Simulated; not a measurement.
Crystal: NbRu.

```xyz
2
Lattice="3.1840 0.0000 0.0000 0.0000 3.1840 0.0000 0.0000 0.0000 3.1840" Properties=species:S:1:pos:R:3 pbc="T T T"
Ru    1.5920    1.5920    1.5920
Nb    0.0000    0.0000    0.0000
```

```yaml
Program: an electronic-structure code
Task: relaxation of cell and atoms
Functional: BLYP
Dispersion: D3(BJ)
Potentials_or_basis: built-in PAW
Cutoff: "420 eV (not typed: the program's choice for these potentials)"
k_mesh: 8 × 8 × 8
Occupations: fermi-dirac, width 0.05 eV
Spin: no spin polarisation
```

At the start: volume 16.14 Å³/atom.

Q: Where does the relaxation end?

A: It ends after 5 steps and the volume is 15.49 Å³/atom (-4.0 %); space group Pm-3m (No. 221, to 0.05 Å).

The path:
```tsv
step	energy change (eV)	largest force (eV/Å)	volume (Å³)
1	0.0000	0.0000	32.28
2	-0.0382	0.0000	31.16
3	-0.0390	0.0000	30.97
4	-0.0390	0.0000	30.98
5	-0.0387	0.0000	30.98
```

Final structure:
```
CELL_PARAMETERS angstrom
3.14082 0.00000 0.00000
0.00000 3.14082 0.00000
0.00000 0.00000 3.14082
ATOMIC_POSITIONS crystal
Ru 0.50000 0.50000 0.50000
Nb 0.00000 0.00000 0.00000
```

Caveat: the plane-wave basis is chosen anew once the cell has moved, so the energies of steps on either side of that aren't comparable; pairwise dispersion overbinds metals, which lowers pressure and volume; the PAW data sets come from PBE, with cores solved anew for the run's functional, which leaves a small shift of forces and pressure.

The BLYP+D3(BJ) cell relaxation behind this (2 atoms in its input) took 4 s of wall time on 2 threads of Arm Neoverse V2, with a peak memory of 0.31 GiB. The command was `dft run input.yaml --threads 2 --pin off --max-ram 5632MiB --backend cpu --events-out ev --progress --plain --runs-dir out`. The host was shared, and the program was a development build.
